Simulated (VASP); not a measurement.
# InP (P6_3mc) in VASP: Born charges and dielectric tensor with LDA

Aim: the Born charges and dielectric tensor of InP with LDA.

Program: VASP 6.6.1. These are calculated values, not measurements. Logs are shortened: lines on timing, memory, paths and dates and some standing lists are left out, and cuts for length are marked.

## Step 1: The structure

Symmetry: P6_3mc, No. 186, hexagonal system. Conventional cell: a = 4.112 Å, b = 4.112 Å, c = 6.755 Å, α = 90.00°, β = 90.00°, γ = 120.00°. Around In (site symmetry 3m) lie 4 P at 2.52 to 2.53 Å. P (site symmetry 3m) has 4 In at 2.52 to 2.53 Å as nearest neighbours.

Measurements of this composition are mostly on another form, of space group No. 216.

## Step 2: Born charges and dielectric tensor, LDA

Contents of INCAR:

```
PREC = Accurate
ENCUT = 600
EDIFF = 1E-8
ISMEAR = 0
SIGMA = 0.02
LREAL = False
LASPH = True
NELM = 60
ALGO = Normal
ISIF = 2
LWAVE = False
LCHARG = False
GGA = CA
LEPSILON = True
IBRION = 8
NSW = 1
```

Contents of KPOINTS:

```
Automatic mesh
0
Gamma
  12 12 6
```

Contents of POSCAR:

```
InP
1.0
    4.1123400000      0.0000000000      0.0000000000
   -2.0561700000      3.5613900000      0.0000000000
    0.0000000000      0.0000000000      6.7552500000
In P
2 2
Direct
    0.6666700000      0.3333300000      0.5002900000
    0.3333300000      0.6666700000      0.0002900000
    0.6666700000      0.3333300000      0.8747100000
    0.3333300000      0.6666700000      0.3747100000
```

Potentials or basis: VASP PAW LDA potentials, release 64 (In, P).

On the command line:

```sh
cat potpaw_LDA.64/In/POTCAR potpaw_LDA.64/P/POTCAR > POTCAR
mpirun -np 1 vasp_std > vasp.out
```

OUTCAR:

```text
PREC = Accurate
   ENCUT = 600
   EDIFF = 1E-8
   ISMEAR = 0
   LREAL = False
   LASPH = True
   NELM = 60
   ISIF = 2
   GGA = CA
   LEPSILON = True
   IBRION = 8
   NSW = 1

 ion  position               nearest neighbor table
   1  0.667  0.333  0.500-   4 2.52   4 2.52   4 2.52   3 2.53
   2  0.333  0.667  0.000-   3 2.52   3 2.52   3 2.52   4 2.53
   3  0.667  0.333  0.875-   2 2.52   2 2.52   2 2.52   1 2.53
   4  0.333  0.667  0.375-   1 2.52   1 2.52   1 2.52   2 2.53

  LATTYP: Found a hexagonal cell.
 ALAT       =     4.1123400000
 C/A-ratio  =     1.6426778914

  Lattice vectors:

 A1 = (   4.1123400000,   0.0000000000,   0.0000000000)
 A2 = (  -2.0561700000,   3.5613900000,   0.0000000000)
 A3 = (   0.0000000000,   0.0000000000,   6.7552500000)

Analysis of symmetry for initial positions (statically):
=====================================================================
 Subroutine PRICEL returns:
 Original cell was already a primitive cell.

 Routine SETGRP: Setting up the symmetry group for a
 hexagonal supercell.

 Subroutine GETGRP returns: Found  4 space group operations
 (whereof  2 operations were pure point group operations)
 out of a pool of 24 trial point group operations.

The static configuration has the point symmetry C_1h.
 The point group associated with its full space group is C_2v.

Analysis of symmetry for dynamics (positions and initial velocities):
=====================================================================
 Subroutine PRICEL returns:
 Original cell was already a primitive cell.

 Routine SETGRP: Setting up the symmetry group for a
 hexagonal supercell.

 Subroutine GETGRP returns: Found  4 space group operations
 (whereof  2 operations were pure point group operations)
[... 637 lines left out ...]
 ion    1
    1     2.47598     0.00000    -0.00002
    2     0.00000     2.47598     0.00001
    3     0.00002    -0.00001     2.69328
 ion    2
    1     2.47598     0.00000     0.00002
    2     0.00000     2.47598    -0.00001
    3    -0.00002     0.00001     2.69328
 ion    3
    1    -2.47598    -0.00000     0.00001
    2    -0.00000    -2.47598    -0.00001
    3     0.00001    -0.00001    -2.69328
 ion    4
    1    -2.47598    -0.00000    -0.00001
    2    -0.00000    -2.47598     0.00001
    3    -0.00001     0.00001    -2.69328

 INTERNAL STRAIN TENSOR FOR ION    4 for displacements in x,y,z  (eV/Angst):
          X           Y           Z          XY          YZ          ZX
  --------------------------------------------------------------------------------
  x    -0.00641     0.00291     0.00133    -9.12424     0.02393     6.41680
  y    -9.34523     9.34724    -0.00077     0.37052     6.04949    -0.01398
  z     6.01988     6.03385   -11.15901     0.01210     0.03879     0.03954

 SECOND DERIVATIVES (NOT SYMMETRIZED)
 ------------------------------------
               1X          1Y          1Z          2X          2Y          2Z          3X          3Y          3Z          4X          4Y          4Z
  1X    -9.066771   -0.001712    0.000461   -0.252502    0.001407    0.000135    0.341006   -0.000612    0.000018    8.978267    0.000917   -0.000614
  1Y    -0.001712   -9.068743   -0.000266    0.001407   -0.250877   -0.000078   -0.000612    0.340299   -0.000010    0.000917    8.979322    0.000355
  1Z     0.000506   -0.000292  -11.236824    0.000131   -0.000075    2.238842   -0.000080    0.000046    6.194273   -0.000558    0.000322    2.803708
  2X    -0.252502    0.001407   -0.000135   -9.066771   -0.001712   -0.000461    8.978267    0.000917    0.000614    0.341006   -0.000612   -0.000018
  2Y     0.001407   -0.250877    0.000078   -0.001712   -9.068743    0.000266    0.000917    8.979322   -0.000355   -0.000612    0.340299    0.000010
  2Z    -0.000131    0.000075    2.238842   -0.000506    0.000292  -11.236824    0.000558   -0.000322    2.803708    0.000080   -0.000046    6.194273
  3X     0.339163   -0.001619    0.000112    8.977218    0.002045    0.000425   -9.477229   -0.001611   -0.000529    0.160849    0.001186   -0.000008
  3Y    -0.001619    0.337293   -0.000064    0.002045    8.979575   -0.000246   -0.001611   -9.479085    0.000305    0.001186    0.162218    0.000005
  3Z    -0.000048    0.000028    6.171673    0.000621   -0.000359    2.824771   -0.000696    0.000402  -11.274868    0.000122   -0.000071    2.278423
  4X     8.977218    0.002045   -0.000425    0.339163   -0.001619   -0.000112    0.160849    0.001186    0.000008   -9.477229   -0.001611    0.000529
  4Y     0.002045    8.979575    0.000246   -0.001619    0.337293    0.000064    0.001186    0.162218   -0.000005   -0.001611   -9.479085   -0.000305
  4Z    -0.000621    0.000359    2.824771    0.000048   -0.000028    6.171673   -0.000122    0.000071    2.278423    0.000696   -0.000402  -11.274868

 Eigenvectors and eigenvalues of the dynamical matrix
 ----------------------------------------------------

   1 f  =   10.454963 THz    65.690468 2PiTHz  348.740018 cm-1    43.238232 meV
             X         Y         Z           dx          dy          dz
      2.056191  1.187118  3.379584     0.000094   -0.000054    0.119347
     -0.000021  2.374272  0.001959     0.000094   -0.000054   -0.119347
      2.056191  1.187118  5.908885    -0.000177    0.000102   -0.696962
     -0.000021  2.374272  2.531260    -0.000177    0.000102    0.696962
[... 71 lines left out ...]
  12 f/i=    0.000629 THz     0.003950 2PiTHz    0.020970 cm-1     0.002600 meV
             X         Y         Z           dx          dy          dz
      2.056191  1.187118  3.379584     0.543426   -0.313746    0.000001
     -0.000021  2.374272  0.001959     0.543426   -0.313746   -0.000001
      2.056191  1.187118  5.908885     0.282292   -0.162981    0.000002
     -0.000021  2.374272  2.531260     0.282292   -0.162981   -0.000002

--------------------------------------------------------------------------------------------------------

 MACROSCOPIC STATIC DIELECTRIC TENSOR IONIC CONTRIBUTION
 ------------------------------------------------------
           2.406714    -0.000087     0.000000
          -0.000087     2.406612    -0.000000
           0.000000    -0.000000     2.949180
 ------------------------------------------------------

 ELASTIC MODULI CONTR FROM IONIC RELAXATION (kBar)
 Direction    XX          YY          ZZ          XY          YZ          ZX
 --------------------------------------------------------------------------------
 XX        -431.3528    170.2950    241.7043      9.1462      0.0000     -0.0000
 YY         170.2950   -430.9636    241.2928     -8.8095      0.0000      0.0000
 ZZ         241.7043    241.2928   -447.1428     -0.3563     -0.0000      0.0000
 XY           9.1462     -8.8095     -0.3563   -292.9162     -0.0000     -0.0000
 YZ           0.0000     -0.0000     -0.0000     -0.0000   -123.3824     -0.5620
 ZX          -0.0000      0.0000      0.0000      0.0000     -0.5620   -140.7543
 --------------------------------------------------------------------------------

 PIEZOELECTRIC TENSOR IONIC CONTR  for field in x, y, z        (C/m^2)
          XX          YY          ZZ          XY          YZ          ZX
  --------------------------------------------------------------------------------
  x    -0.00000     0.00000     0.00000     0.00000    -0.00308    -0.54765
  y     0.00000     0.00000    -0.00000    -0.00000    -0.51272     0.00100
  z    -0.58424    -0.58296     1.08055     0.00110     0.00000    -0.00000
```

OSZICAR:

```text
N       E                     dE             d eps       ncg     rms          rms(c)
DAV:   1     0.658992733888E+02    0.65899E+02   -0.62877E+03  4128   0.119E+03
DAV:   2    -0.145821893339E+02   -0.80481E+02   -0.75232E+02  5604   0.159E+02
DAV:   3    -0.200057368780E+02   -0.54235E+01   -0.53526E+01  5352   0.466E+01
DAV:   4    -0.201074886745E+02   -0.10175E+00   -0.10153E+00  5084   0.729E+00
[... 12 lines left out ...]
RMM:   8    -0.587798288424E-01   -0.23847E-06   -0.37012E-07 10858   0.362E-04    0.220E-04
RMM:   9    -0.587802671848E-01   -0.43834E-06   -0.15399E-07 10612   0.179E-04    0.714E-05
RMM:  10    -0.587801353199E-01    0.13186E-06    0.41295E-08 10995   0.772E-05    0.160E-05
RMM:  11    -0.587800971899E-01    0.38130E-07   -0.55854E-08 10990   0.410E-05    0.883E-06
RMM:  12    -0.587800901095E-01    0.70803E-08   -0.63863E-10 11489   0.268E-05    0.280E-06
 Linear response finished
```

stdout:

```text
POSCAR found type information on POSCAR InP
 POSCAR found :  2 types and       4 ions
 scaLAPACK will be used
 LDA part: xc-table for (Slater(with rela. corr.)+CA(PZ))
 , standard interpolation
 POSCAR, INCAR and KPOINTS ok, starting setup
 FFT: planning ... GRIDC
 FFT: planning ... GRID_SOFT
[... 99 lines left out ...]
 onal to |phi(0)> (-1.068927025731446E-004,-1.256113268954806E-014)
 LRF_COMMUTATOR internal error: the vector H(1)-e(1) S(1) |phi(0)> is not orthog
 onal to |phi(0)> (1.068927037846841E-004,-5.932537447406183E-015)
 LRF_COMMUTATOR internal error: the vector H(1)-e(1) S(1) |phi(0)> is not orthog
 onal to |phi(0)> (-1.041433685952942E-004,1.092875789865388E-014)
 LRF_COMMUTATOR internal error: the vector H(1)-e(1) S(1) |phi(0)> is not orthog
 onal to |phi(0)> (1.041433696003166E-004,-2.386502453988193E-014)
 LRF_COMMUTATOR internal error: the vector H(1)-e(1) S(1) |phi(0)> is not orthog
 onal to |phi(0)> (-1.205948834024262
```

Run time: 35 min. Hardware: 1 thread of Intel Xeon 6975P-C (Granite Rapids), shared host; peak memory 1.5 GiB.

Results:

```
Band gap on the k mesh                                  : 0.73 eV, direct
Electronic dielectric tensor (diagonal)                 : 10.99, 10.99, 11.10
Born charges (mean of the diagonal)                     : In +2.55; P -2.55 e
Highest phonon frequency at Γ, LO-TO splitting left out : 349 cm⁻¹
```

Levels at points of the mesh, in eV from the valence-band top:
| k point | band 6 | band 7 | band 8 | band 9 | band 10 | band 11 |
| --- | --- | --- | --- | --- | --- | --- |
| (0.00, 0.00, 0.00) | -0.12 | 0.00 | 0.00 | 0.73 | 1.17 | 3.88 |
| (0.50, 0.00, 0.00) | -2.43 | -2.09 | -1.06 | 1.72 | 2.51 | 3.57 |
| (0.50, 0.50, 0.00) | -2.43 | -2.09 | -1.06 | 1.72 | 2.51 | 3.57 |
| (0.00, 0.00, 0.50) | -0.60 | -0.60 | -0.60 | 1.76 | 1.76 | 4.49 |
| (0.50, 0.00, 0.50) | -1.91 | -1.84 | -1.84 | 1.66 | 1.66 | 3.21 |
| (0.50, 0.50, 0.50) | -1.91 | -1.84 | -1.84 | 1.66 | 1.66 | 3.21 |

Phonon frequencies in cm⁻¹ (negative: imaginary):
```tsv
q point	frequencies
(0.000, 0.000, 0.000)	0 0 0 46 46 171 317 322 322 322 322 349
```

Electronic dielectric tensor:
```
10.99  0.00  0.00
 0.00 10.99  0.00
 0.00  0.00 11.10
```

Born effective charge tensors (e):
atom 1, In
```
2.48 0.00 0.00
0.00 2.48 0.00
0.00 0.00 2.69
```
atom 2, In
```
2.48 0.00 0.00
0.00 2.48 0.00
0.00 0.00 2.69
```
atom 3, P
```
-2.48  0.00  0.00
 0.00 -2.48  0.00
 0.00  0.00 -2.69
```
atom 4, P
```
-2.48  0.00  0.00
 0.00 -2.48  0.00
 0.00  0.00 -2.69
```

Caveat: spin-orbit coupling is left out, which moves the levels of the heavy elements. Expect the measured gap to be larger: semilocal functionals such as LDA lack the derivative discontinuity.
